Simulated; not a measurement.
**Relaxation: CuAgO2**

Launch command:

```bash
dft run input.yaml --threads 2 --pin off --max-ram 2560MiB --backend cpu --events-out ev --progress --plain --runs-dir out
```

input.yaml:

```yaml
crystal:
  lattice:
    - [4.88831647, 1.41510713, -5.62836591]
    - [3.06096014, -1.41510713, 0.0]
    - [1.23360382, 1.41510713, 5.62836591]
  atoms:
    - { symbol: O, position: [0.22335, 0.1457, 0.92235] }
    - { symbol: O, position: [0.72335, 0.1457, 0.42235] }
    - { symbol: O, position: [0.27665, 0.8543, 0.57765] }
    - { symbol: O, position: [0.77665, 0.8543, 0.07765] }
    - { symbol: Ag, position: [0.0, 0.0, 0.0] }
    - { symbol: Ag, position: [0.5, 0.0, 0.5] }
    - { symbol: Cu, position: [0.0, 0.5, 0.5] }
    - { symbol: Cu, position: [0.5, 0.5, 0.0] }
  symmetry: { tolerance: 0.0003 }
kpoints:
  mp_grid: { grid: [4, 7, 4], shift: [0, 0, 0] }
magnetization:
  spin_polarized: false
scf:
  occupations: { method: fermi_dirac }
  lower_state_search: "off"
hamiltonian:
  pseudopotentials: { kind: paw }
  xc: r2scan
basis:
  ecutwfc: 500
  fft_grid_basis: typed
relax:
  max_steps: 60
  cell: { p_target: 20.0 }
output:
  forces: true
  stress: true
  eigenvalues: true
  bader: true
  populations: true
  elf: true
  write_potential: true
  volumetric_format: npy
  dos:
    e_range: [-12, 8]
    de: 0.05
    projected: { site_lists: { Ag: [Ag], Cu: [Cu], O: [O] } }
  write_density: true
checkpoint:
  read: saved_state
```

Origin of the cell: a database entry, scaled a little.

The smearing width isn't typed, so it takes its default of 0.1 eV.

The saved state is a converged single point of the same cell.

Steps («new basis» is an SCF on plane waves selected anew at the same cell):

| step | ΔH (meV/atom) | max force component (eV/Å) | P (GPa) | volume (Å³) | SCF iterations | step was |
| --- | --- | --- | --- | --- | --- | --- |
| 1 | 0.0 | 0.338 | -5.67 | 97.52 | 6 | accepted |
| 2 | -153.0 | 0.112 | 9.45 | 86.92 | 10 | accepted |
| 3 | -182.2 | 0.300 | 24.20 | 80.09 | 10 | accepted |
| 4 | -186.9 | 0.169 | 21.33 | 80.63 | 9 | accepted |
| 5 | -181.9 | 0.559 | 18.19 | 79.99 | 9 | rejected |
| 6 | -189.2 | 0.034 | 20.03 | 80.40 | 13 | accepted |
| 7 | -189.3 | 0.008 | 20.12 | 80.25 | 8 | accepted |
| 8 | -189.3 | 0.002 | 20.00 | 80.28 | 7 | accepted |
| 9 | -187.8 | 0.002 | 20.01 | 80.28 | 10 | new basis |
| 10 | -187.8 | 0.002 | 19.99 | 80.28 | 6 | accepted |
| 11 | -187.8 | 0.002 | 19.99 | 80.28 | 5 | new basis |

Before:

Space group C2/m (No. 12); the run's cell has a = 7.588 Å, b = 3.372 Å, c = 5.933 Å, α = 84.91°, β = 121.68°, γ = 59.57°. Shortest distances: Cu–O 1.88 Å, Ag–O 2.22 Å, O–O 2.48 Å, Ag–Ag 2.83 Å, Cu–Cu 2.83 Å, Ag–Cu 3.28 Å.

After:

Space group C2/m (No. 12); the run's cell has a = 7.078 Å, b = 3.026 Å, c = 5.695 Å, α = 86.82°, β = 124.73°, γ = 62.71°. Shortest distances: Cu–O 1.85 Å, Ag–O 2.15 Å, O–O 2.48 Å, Ag–Ag 2.74 Å, Cu–Cu 2.74 Å, Ag–Cu 3.15 Å.

```xyz
8
Lattice="4.3203 1.3682 -5.4364 2.6967 -1.3729 -0.0087 1.0718 1.3749 5.4220" Properties=species:S:1:pos:R:3 pbc="T T T"
O     2.4782    1.3720    3.7958
O     4.1025    1.3686   -1.6335
O     3.9863    0.0016    1.6104
O     5.6106   -0.0017   -3.8188
Ag    0.0000    0.0000    0.0000
Ag    2.6961    1.3716   -0.0072
Cu    1.8842    0.0010    2.7067
Cu    3.5085   -0.0023   -2.7225
```

- Enthalpy lowered by: 187.8 meV/atom
- Volume change: -17.68 %
- Final pressure: 19.99 GPa
- Relaxation steps listed: 11

Caveats: no moments, though an odd count or open d shells may carry them; the k mesh is coarse if the cell is a metal; the relaxation held the start's symmetry, so the end may be a saddle point.

Time: 3.4 min on 2 threads of Intel(R) Xeon(R) Platinum 8375C CPU @ 2.90GHz (Ice Lake), on a shared host, peak memory 0.98 GiB, from a saved density.
